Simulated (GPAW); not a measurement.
Crystal: BaTaO3.

```
Ta Ba O
1.0
     4.13085    0.00000    0.00000
     0.00000    4.13085    0.00000
     0.00000    0.00000    4.13085
Ta Ba O
1 1 3
Direct
  0.50000 0.50000 0.50000
  0.00000 0.00000 0.00000
  0.50000 0.50000 0.00000
  0.50000 0.00000 0.50000
  0.00000 0.50000 0.50000
```

The cell comes from a database or a generator and needn't be the stable form of this composition.

Base run:

- Program: GPAW 26.7.0
- Functional: PBEsol
- Potentials or basis: PAW data sets generated in the run's folder for this functional
- Cutoff: 800 eV
- Basis: pw
- k mesh: 7 × 7 × 7
- Occupations: fermi-dirac, width 0.05 eV
- Spin: no spin polarisation
- Hubbard terms: Ta d U = 3 eV

Its results: pressure -4.6 GPa.

**Question.** The run is repeated on the same cell with these changes: hubbard terms from Ta d U = 3 eV to none. What comes out?

**Answer.** Pressure -7.0 GPa.

Caveats: an odd number of electrons without spin polarisation forces a metal; a magnetic or distorted state may lie lower; U without spin polarisation on a metal has little footing (some runs).

Wall times with 5 atoms in the input: PBEsol band structure, 3.2 min; PBEsol+U band structure, 4.7 min. They ran on one thread of Intel Xeon Platinum 8488C (Sapphire Rapids). This isn't a like-for-like benchmark. The hosts were shared with other jobs.
